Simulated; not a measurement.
**GaP: computed properties**

Level of theory: DFT PBE, scalar-relativistic, plane waves, PAW.

Settings: cutoff 420 eV, Γ-centred mesh 12×12×4 on the computed 4-atom cell, Gaussian smearing of 0.02 eV; no spin polarisation.

The structure is relaxed at this level of theory with its symmetry kept. This wurtzite form isn't the usual stable structure of the compound.

```
CELL_PARAMETERS angstrom
3.88110 0.00000 0.00000
-1.94055 3.36113 0.00000
0.00000 0.00000 6.39383
ATOMIC_POSITIONS crystal
Ga 0.66667 0.33333 0.49995
Ga 0.33333 0.66667 0.99995
P 0.66667 0.33333 0.87405
P 0.33333 0.66667 0.37405
```

| Item | Value |
| --- | --- |
| Space group | P6_3mc (No. 186) |
| Volume per atom | 140.7 bohr³ |
| Formation energy from the elements' standard states (uncorrected) | -0.424 eV/atom |
| Kohn–Sham band gap | 1.29 eV |
| Löwdin character of the top 1 eV of the valence band | P 3p 79 %, Ga 4p 18 % |
| Löwdin character of the lowest 1 eV of the conduction band | Ga 4p 29 %, Ga 4s 25 %, P 3p 20 %, P 3s 16 %, unprojected 9 % |
| Bader charges (e) | Ga (2 in the cell) 0.85, P (2 in the cell) -0.85 |

Cost: 3 timed runs behind this (inputs of 4 atoms) took 5.6 to 72 s of wall time each, on one thread of Arm Neoverse V2 (where recorded). For example: PBE single point, 72 s. Some hosts were shared, and the program was a development build.
